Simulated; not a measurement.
**CuO (Tenorite) under changes of volume**

One of the cells (10.135 Å³/atom); the others are scaled copies at fixed shape and fractional positions:

```
Cu O
1.0
     2.34185   -1.71130    0.00000
     2.34185    1.71130    0.00000
    -0.85003    0.00000    5.05787
Cu O
2 2
Cartesian
  0.7459 -0.8557 2.5289
  1.1709 0.8557 0.0000
  1.7043 0.2793 3.7934
  2.1293 -0.2793 1.2645
```

| Item | Value |
| --- | --- |
| Program | unnamed code |
| Functional | PBE |
| Potentials or basis | built-in PAW |
| Cutoff | 420 eV (not typed: the program's choice for these potentials) |
| k mesh | 10 × 10 × 5 |
| Occupations | fermi-dirac, width 0.05 eV |
| Spin | no spin polarisation |

| volume (Å³/atom) | energy over the lowest point (meV/atom) | pressure (GPa) | largest force (eV/Å) |
| --- | --- | --- | --- |
| 9.527 | 51.17 | 19.1 | 0.050 |
| 9.730 | 30.22 | 14.1 | 0.127 |
| 9.932 | 15.23 | 9.7 | 0.198 |
| 10.135 | 5.56 | 5.7 | 0.263 |
| 10.338 | ? | ? | ? |
| 10.540 | 0.00 | -1.0 | 0.377 |
| 10.743 | 3.17 | -3.9 | 0.427 |

What does the run at 10.338 Å³/atom give?

Energy over the lowest point 0.64 meV/atom; pressure 2.2 GPa; largest force 0.322 eV/Å.

Worked out: A Birch-Murnaghan fit of order 3 (a polynomial in V^(-2/3)) to the other rows has its minimum at 10.47 Å³/atom with B0 = V·E''(V) = 162 GPa and B' = 4.7 at fixed shape and positions, which overstates the stiffness. It gives 0.64 meV/atom at 10.338 Å³/atom, against the run's 0.64, and -dE/dV = 2.1 GPa, against 2.2.

Energies are extrapolated to zero smearing.

Caveats: the run has no spin polarisation.

Run times: 7 timed runs behind this (PBE single point; inputs of 4 atoms) took 3.6 to 4.5 s of wall time each (median 4.1 s), on 2 threads of Arm Neoverse V1. Launch command: `dft run input.yaml --threads 2 --pin off --max-ram 5632MiB --backend cpu --events-out ev --progress --plain --runs-dir out`. The hosts were shared, and the program was a development build.
